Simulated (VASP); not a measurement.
# FeO (C2/m) in VASP: equation of state, part 2 of 2

VASP 6.6.1. Earlier steps stand in the parts before.

## Step 4: Equation of state, PBE, collinear spin, ferromagnetic start, 10.56 Å³/atom (volume scaled by 0.98)

INCAR reads:

```
ALGO     = Normal         # electronic algorithm
EDIFF    = 1E-7           # SCF threshold, eV
ENCUT    = 520            # plane-wave cutoff, eV
GGA      = PE             # functional
ISIF     = 2              # what is computed and relaxed
ISMEAR   = -1             # smearing method
ISPIN    = 2              # spin polarisation
LASPH    = True           # aspherical terms in the spheres
LCHARG   = False          # write CHGCAR
LMAXMIX  = 4              # l up to which the mixer works
LORBIT   = 11             # projections on sites
LREAL    = False          # projectors in reciprocal space
LWAVE    = False          # write WAVECAR
MAGMOM   = 3 3 0 0        # initial moments
NBANDS   = 26             # bands
NELM     = 150            # most SCF steps
PREC     = Accurate       # precision mode
SIGMA    = 0.05           # smearing width, eV
```

KPOINTS reads:

```
k-points
0
Gamma
  10 10 5
```

POSCAR reads:

```
FeO
1.0
    2.6643590280     -1.5141986179      0.0000000000
    2.6643590280      1.5141986179      0.0000000000
   -0.2327383956      0.0000000000      5.2340825049
Fe O
2 2
Direct
    0.0000000000      0.0000000000      0.5000000000
    0.0000000000      0.0000000000      0.0000000000
    0.3354670000      0.3354670000      0.7442990000
    0.6645330000      0.6645330000      0.2557010000
```

Potentials or basis: VASP PAW PBE potentials, release 64 (Fe, O).

Command:

```
> cat potpaw_PBE.64/Fe/POTCAR potpaw_PBE.64/O/POTCAR > POTCAR
> mpirun -np 1 vasp_std > vasp.out
```

OUTCAR:

```text
EDIFF = 1E-7
   ENCUT = 520
   GGA = PE
   ISIF = 2
   ISMEAR = -1
   ISPIN = 2
   LASPH = True
   LORBIT = 11
   LREAL = False
   NELM = 150
   PREC = Accurate

 Found    141 irreducible k-points:

 Following reciprocal coordinates:
            Coordinates               Weight
  0.000000  0.000000  0.000000      1.000000
  0.100000 -0.000000 -0.000000      4.000000
  0.200000 -0.000000 -0.000000      4.000000
  0.300000  0.000000 -0.000000      4.000000
  0.400000  0.000000 -0.000000      4.000000
  0.500000 -0.000000 -0.000000      2.000000
   k-points           NKPTS =    141   k-points in BZ     NKDIM =    141   number of bands    NBANDS=     26
   number of dos      NEDOS =    301   number of ions     NIONS =      4
   total plane-waves  NPLWV =  23040
   dimension x,y,z NGX =    24 NGY =   24 NGZ =   40
   dimension x,y,z NGXF=    48 NGYF=   48 NGZF=   80
   ions per type =               2   2
   NGX,Y,Z   is equivalent  to a cutoff of  13.02, 13.02, 12.69 a.u.
   NGXF,Y,Z  is equivalent  to a cutoff of  26.04, 26.04, 25.38 a.u.
 SYSTEM =  unknown system
   PREC   = accura    normal or accurate (medium, high low for compatibility)
   ISTART =      0    job   : 0-new  1-cont  2-samecut
   ICHARG =      2    charge: 1-file 2-atom 10-const
   ISPIN  =      2    spin polarized calculation?
   LNONCOLLINEAR =      F non collinear calculations
   LSORBIT =      F    spin-orbit coupling
   LASPH  =      T    aspherical Exc in radial PAW
   ENCUT  =  520.0 eV  38.22 Ry    6.18 a.u.   5.70  5.70  9.74*2*pi/ulx,y,z
   NELM   =    150;   NELMIN=  2; NELMDL= -5     # of ELM steps
   EDIFF  = 0.1E-06   stopping-criterion for ELM
   LREAL  =      F    real-space projection
   EDIFFG = 0.1E-05   stopping-criterion for IOM
   NSW    =      0    number of steps for IOM
   IBRION =     -1    ionic relax: 0-MD 1-quasi-New 2-CG
   NFREE  =      0    steps in history (QN), initial steepest desc. (CG)
   ISIF   =      2    stress and relaxation
   ISYM   =      2    0-nonsym 1-usesym 2-fastsym
   POTIM  = 0.5000    time-step for ionic-motion
   TEBEG  =    0.0;   TEEND  =   0.0 temperature during run
   PSTRESS=    0.0 pullay stress
   NELECT =      28.0000    total number of electrons
   NUPDOWN=      -1.0000    fix difference up-down
[... 31 lines left out ...]
  free energy    TOTEN  =       -29.71089279 eV

  energy without entropy =      -29.68056535  energy(sigma->0) =      -29.69572907

 E-fermi :   5.3668     XC(G=0): -11.8363

 val. band max:        5.3647669969   @ k =   0.2000   0.2000   0.2000
 cond. band min:       5.3669512097   @ k =   0.2000  -0.0000   0.2000
 fundamental gap:      0.0021842128
 Fermi energy:         5.3668393460

 spin component 1

 k-point     1 :       0.0000    0.0000    0.0000
  band No.  band energies     occupation
      1     -14.7425      1.00000
      2     -13.7875      1.00000
      3      -2.7781      1.00000
      4      -0.6677      1.00000
      5      -0.6467      1.00000
      6       0.8416      1.00000
[... 163 lines left out ...]
     25      17.7839      0.00000
     26      19.9497      0.00000

 [... further k-points ...]

 spin component 2

 k-point     1 :       0.0000    0.0000    0.0000
  band No.  band energies     occupation
      1     -14.1820      1.00000
      2     -13.2127      1.00000
      3      -2.0454      1.00000
      4       0.9047      1.00000
      5       0.9390      1.00000
      6       2.2933      1.00000
[... 163 lines left out ...]
     25      18.7196      0.00000
     26      20.9881      0.00000

 [... further k-points ...]
[... 5 lines left out ...]
  --------------------------------------------------------------------------------------
  -------------------------------------------------------------------------------------
  Total       -2.3673176     -2.1690049     -0.9359837      0.0000000      0.0000000      0.2042803
  in kB      -89.8092253    -82.2858142    -35.5085307      0.0000000      0.0000000      7.7498090
  external PRESSURE =     -69.2011901 kB  Pullay stress =       0.0000000 kB

 VOLUME and BASIS-vectors are now :
 -----------------------------------------------------------------------------
  energy-cutoff  :      520.00
  volume of cell :       42.23
      direct lattice vectors                 reciprocal lattice vectors
     2.664359028 -1.514198618  0.000000000     0.187662396 -0.330207672  0.008344585
     2.664359028  1.514198618  0.000000000     0.187662396  0.330207672  0.008344585
    -0.232738396  0.000000000  5.234082505     0.000000000  0.000000000  0.191055452

 POSITION                                       TOTAL-FORCE (eV/Angst)
 -----------------------------------------------------------------------------------
     -0.11637      0.00000      2.61704        -0.000000      0.000000      0.000000
      0.00000      0.00000      0.00000         0.000000     -0.000000      0.000000
      1.61438      0.00000      3.89572        -0.021641     -0.000000      0.201134
      3.48160      0.00000      1.33836         0.021641     -0.000000     -0.201134
 -----------------------------------------------------------------------------------
    total drift:                                0.000000     -0.000000     -0.000000

  FREE ENERGIE OF THE ION-ELECTRON SYSTEM (eV)
  ---------------------------------------------------
  free  energy   TOTEN  =       -29.7108927865 eV

  energy  without entropy=      -29.6805653509  energy(sigma->0) =      -29.69572907

 total charge

# of ion       s       p       d       tot
------------------------------------------
    1        0.294   0.361   6.072   6.727
    2        0.283   0.335   6.084   6.702
    3        1.557   3.401   0.000   4.958
    4        1.557   3.401   0.000   4.958
--------------------------------------------------
tot          3.690   7.499  12.156  23.345

 magnetization (x)

# of ion       s       p       d       tot
------------------------------------------
    1        0.020   0.018   3.567   3.605
    2        0.021   0.016   3.528   3.566
    3        0.029   0.290   0.000   0.319
    4        0.029   0.290   0.000   0.319
--------------------------------------------------
tot          0.100   0.613   7.095   7.808
```

OSZICAR:

```text
N       E                     dE             d eps       ncg     rms          rms(c)
DAV:   1     0.234337032417E+03    0.23434E+03   -0.13217E+04 15096   0.130E+03
DAV:   2    -0.851561391065E+01   -0.24285E+03   -0.21802E+03 15094   0.302E+02
[... 12 lines left out ...]
DAV:  15    -0.297108947730E+02    0.10848E-04   -0.34716E-04 21032   0.226E-01    0.450E-02
DAV:  16    -0.297108945208E+02    0.25218E-06   -0.53566E-05 21198   0.683E-02    0.189E-02
DAV:  17    -0.297108927671E+02    0.17537E-05   -0.96100E-06 21948   0.318E-02    0.140E-02
DAV:  18    -0.297108930714E+02   -0.30428E-06   -0.20002E-05 22016   0.421E-02    0.140E-02
DAV:  19    -0.297108927150E+02    0.35642E-06   -0.64665E-06 21862   0.279E-02    0.532E-03
DAV:  20    -0.297108927865E+02   -0.71546E-07   -0.63775E-07 14296   0.951E-03
   1 F= -.29710893E+02 E0= -.29695729E+02  d E =-.303274E-01  mag=     8.0008
```

Results:

| Property | Result |
| --- | --- |
| Free energy | -29.7109 eV |
| Pressure | -6.9 GPa |
| Largest force | 0.202 eV/Å |
| Band gap on the k mesh | none (metal or under the smearing width) |
| Net moment | 8.00 μB per cell |
| Site moments | Fe +3.60, +3.57; O +0.32 μB |
| Valence electrons inside the program's atomic spheres | Fe 6.73, 6.70; O 4.96 |

Caveat: semilocal functionals often make such compounds metallic where correlation or magnetic order opens a gap, which also shifts bond lengths; only a ferromagnetic start was run, and an antiferromagnetic order may lie lower in energy.

## Step 5: Equation of state, PBE, collinear spin, ferromagnetic start, 10.99 Å³/atom (volume scaled by 1.02)

INCAR reads:

```
PREC     = Accurate       # precision mode
ENCUT    = 520            # plane-wave cutoff, eV
EDIFF    = 1E-7           # SCF threshold, eV
ISMEAR   = -1             # smearing method
SIGMA    = 0.05           # smearing width, eV
LREAL    = False          # projectors in reciprocal space
LASPH    = True           # aspherical terms in the spheres
NELM     = 150            # most SCF steps
ALGO     = Normal         # electronic algorithm
ISIF     = 2              # what is computed and relaxed
LWAVE    = False          # write WAVECAR
LCHARG   = False          # write CHGCAR
ISPIN    = 2              # spin polarisation
MAGMOM   = 3 3 0 0        # initial moments
LORBIT   = 11             # projections on sites
LMAXMIX  = 4              # l up to which the mixer works
GGA      = PE             # functional
NBANDS   = 26             # bands
```

KPOINTS reads:

```
Automatic mesh
0
Gamma
  10 10 5
```

POSCAR reads:

```
FeO
1.0
    2.7001265045     -1.5345258571      0.0000000000
    2.7001265045      1.5345258571      0.0000000000
   -0.2358627737      0.0000000000      5.3043470303
Fe O
2 2
Direct
    0.0000000000      0.0000000000      0.5000000000
    0.0000000000      0.0000000000      0.0000000000
    0.3354670000      0.3354670000      0.7442990000
    0.6645330000      0.6645330000      0.2557010000
```

Command:

```
> cat potpaw_PBE.64/Fe/POTCAR potpaw_PBE.64/O/POTCAR > POTCAR
> mpirun -np 1 vasp_std > vasp.out
```

Results (log left out):

| Item | Value |
| --- | --- |
| Free energy | -29.6074 eV |
| Pressure | -12.4 GPa |
| Largest force | 0.172 eV/Å |
| Band gap on the k mesh | none (metal or under the smearing width) |
| Net moment | 8.00 μB per cell |
| Site moments | Fe +3.61, +3.57; O +0.31 μB |
| Valence electrons inside the program's atomic spheres | Fe 6.67, 6.64; O 4.94 |

Caveat: semilocal functionals often make such compounds metallic where correlation or magnetic order opens a gap, which also shifts bond lengths; only a ferromagnetic start was run, and an antiferromagnetic order may lie lower in energy.

## Step 6: Equation of state, PBE, collinear spin, ferromagnetic start, 11.20 Å³/atom (volume scaled by 1.04)

INCAR reads:

```
ALGO = Normal
EDIFF = 1E-7
ENCUT = 520
GGA = PE
ISIF = 2
ISMEAR = -1
ISPIN = 2
LASPH = T
LCHARG = F
LMAXMIX = 4
LORBIT = 11
LREAL = F
LWAVE = F
MAGMOM = 3 3 0 0
NBANDS = 26
NELM = 120
PREC = Accurate
SIGMA = 0.05
```

KPOINTS reads:

```
k-points
0
Gamma
  10 10 5
```

POSCAR reads:

```
FeO
1.0
    2.7176602847     -1.5444905900      0.0000000000
    2.7176602847      1.5444905900      0.0000000000
   -0.2373943931      0.0000000000      5.3387918073
Fe O
2 2
Direct
    0.0000000000      0.0000000000      0.5000000000
    0.0000000000      0.0000000000      0.0000000000
    0.3354670000      0.3354670000      0.7442990000
    0.6645330000      0.6645330000      0.2557010000
```

Potentials or basis: VASP PAW PBE potentials, release 64 (Fe, O).

Command:

```
> cat potpaw_PBE.64/Fe/POTCAR potpaw_PBE.64/O/POTCAR > POTCAR
> mpirun -np 1 vasp_std > vasp.out
```

Hardware: 1 thread of Intel Xeon Platinum 8259CL at 2.50GHz (Skylake/Cascade Lake), shared host.

It converged, with:

| Property | Result |
| --- | --- |
| Free energy | -29.5349 eV |
| Pressure | -14.8 GPa |
| Largest force | 0.159 eV/Å |
| Band gap on the k mesh | none (metal or under the smearing width) |
| Net moment | 8.00 μB per cell |
| Site moments | Fe +3.62, +3.58; O +0.31 μB |
| Valence electrons inside the program's atomic spheres | Fe 6.64, 6.62; O 4.93 |

Caveat: semilocal functionals often make such compounds metallic where correlation or magnetic order opens a gap, which also shifts bond lengths; only a ferromagnetic start was run, and an antiferromagnetic order may lie lower in energy.

## Step 7: Equation of state, PBE, collinear spin, ferromagnetic start, 11.42 Å³/atom (volume scaled by 1.06)

INCAR reads:

```
PREC = Accurate ; ENCUT = 520
EDIFF = 1E-7 ; ISMEAR = -1
SIGMA = 0.05 ; LREAL = False
LASPH = True ; NELM = 150
ALGO = Normal ; ISIF = 2
LWAVE = False ; LCHARG = False
ISPIN = 2 ; MAGMOM = 3 3 0 0
LORBIT = 11 ; LMAXMIX = 4
GGA = PE ; NBANDS = 26
```

KPOINTS reads:

```
regular mesh
0
Gamma
  10 10 5
```

POSCAR reads:

```
FeO
1.0
    2.7349706896     -1.5543283749      0.0000000000
    2.7349706896      1.5543283749      0.0000000000
   -0.2389065000      0.0000000000      5.3727977675
Fe O
2 2
Direct
    0.0000000000      0.0000000000      0.5000000000
    0.0000000000      0.0000000000      0.0000000000
    0.3354670000      0.3354670000      0.7442990000
    0.6645330000      0.6645330000      0.2557010000
```

Command:

```
> cat potpaw_PBE.64/Fe/POTCAR potpaw_PBE.64/O/POTCAR > POTCAR
> mpirun -np 1 vasp_std > vasp.out
```

It converged, with:

```yaml
Free_energy: -29.4508 eV
Pressure: -16.8 GPa
Largest_force: 0.147 eV/Å
Band_gap_on_the_k_mesh: none (metal or under the smearing width)
Net_moment: 8.00 μB per cell
Site_moments: Fe +3.62, +3.58; O +0.30 μB
Valence_electrons_inside_the_program's_atomic_spheres: Fe 6.61, 6.59; O 4.92
```

Caveat: semilocal functionals often make such compounds metallic where correlation or magnetic order opens a gap, which also shifts bond lengths; only a ferromagnetic start was run, and an antiferromagnetic order may lie lower in energy.

## Step 8: Equation of state, PBE, collinear spin, ferromagnetic start

Potentials or basis: VASP PAW PBE potentials, release 64 (Fe, O).

This step only gathers the single runs of the series.

Results:

```yaml
Equilibrium_volume: "10.14 Å³/atom (rough: see the caveat)"
Bulk_modulus_at_fixed_shape_and_positions: 184 GPa (rough)
```

Energy against volume, from the lowest point:
| volume (Å³/atom) | energy (meV/atom) |
| --- | --- |
| 10.127 | 0.00 |
| 10.343 | 2.18 |
| 10.558 | 9.08 |
| 10.774 | 20.17 |
| 10.989 | 34.96 |
| 11.205 | 53.07 |
| 11.420 | 74.11 |

Caveat: the minimum lies near or beyond the end of the volumes run; the cell was scaled at fixed shape and fractional positions, which overstates the stiffness of a crystal with free parameters, most of all of layers and chains.
